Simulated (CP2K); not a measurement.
# SnSeS in CP2K: the effect of exact exchange

Crystal: SnSeS.

```
Sn Se S
1.0
     7.52041    0.00000    0.00000
    -3.76020    6.51286    0.00000
     0.00000    0.00000    6.36403
Sn Se S
4 4 4
Direct
  0.16667 0.33333 0.00765
  0.66667 0.33333 0.00765
  0.16667 0.83333 0.00765
  0.66667 0.83333 0.00765
  0.00000 0.00000 0.75771
  0.50000 0.00000 0.75771
  0.00000 0.50000 0.75771
  0.50000 0.50000 0.75771
  0.33333 0.16667 0.23464
  0.83333 0.16667 0.23464
  0.33333 0.66667 0.23464
  0.83333 0.66667 0.23464
```

The cell comes from a database or a generator and needn't be the stable form of this composition.

Alike in all runs:

| Property | Result |
| --- | --- |
| Program | CP2K 2026.2 |
| Task | single point |
| Functional | PBE-hybrid |
| Potentials or basis | POTENTIAL_UZH Sn GTH-PBE0-q4, Se GTH-PBE0-q6, S GTH-PBE0-q6; DZVP-MOLOPT-PBE0-GTH basis |
| Density cutoff | 6123 eV |
| Occupations | fixed |
| Spin | no spin polarisation |

```csv
exact exchange,largest force (eV/Å)
0.25,?
0.1,0.55
0.4,0.17
```

Question: What does the run with exact exchange 0.25 give?

Answer: Largest force 0.25 eV/Å.

Caveats: a small supercell at the Gamma point samples the zone coarsely, so gaps, energies and pressures aren't converged; exact exchange is cut off at a short radius in a small supercell, so this isn't the converged functional; the potentials were made for another functional, which shifts forces and pressure.

Runs at the PBE level aren't shown here.

Cost: 3 timed runs behind this (PBE-hybrid single point; inputs of 12 atoms) took 28 to 30 s of wall time each, on 4 threads of Arm Neoverse N1. Launch command: `OMP_NUM_THREADS=4 cp2k.psmp -i snses_scf.inp -o snses_scf.out`. The hosts were shared with other jobs.
